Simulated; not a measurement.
**NaBH₄, one structure, two calculations**

Cell: a computed structure from the Materials Project (it need not be an observed phase), atoms as given.

Space group P-42_1c (No. 114); a = 4.3191, c = 5.7569 Å.

```csv
site,Wyckoff,site symmetry,x,y,z
Na,2a,-4..,0.5000,0.5000,0.5000
B,2b,-4..,0.5000,0.5000,0.0000
H,8e,1,0.2695,0.5190,0.8784
```

One atom of each set is listed.

First run. All values are calculated (DFT, PBE, plane waves and PAW, scalar-relativistic, 420 eV cutoff, Γ-centred 7×7×5 k-points, Fermi–Dirac smearing 0.02 eV), not measured.

```
site  V_zz (10²¹ V/m²)     η
  Na             -0.48  0.00
   H              1.79  0.03
```

Second run. The same atoms and settings, except that the functional is r2SCAN and the cutoff is 500 eV.

**Question.** Given the first result, estimate the second.

**Answer.** 

| site | V_zz | η | change of V_zz |
| --- | --- | --- | --- |
| Na | -0.52 | 0.00 | -0.04 |
| H | 1.79 | 0.03 | 0.00 |

The largest change of V_zz is on Na, from -0.48 to -0.52. Sites with |V_zz| of 0.02 or less aren't listed.

The lattice is static: at room temperature BH₄ may turn and average the couplings of its hydrogen.

Cost: of two timed runs behind this (inputs of 12 atoms), the shorter took 10 s of wall time and the longer 23 s, on one thread of Arm Neoverse V1. Launch command: `dft run input.yaml --threads 1 --pin off --max-ram 2560MiB --backend cpu --events-out ev --progress --plain --runs-dir out`. The hosts were shared, and the program was a development build.
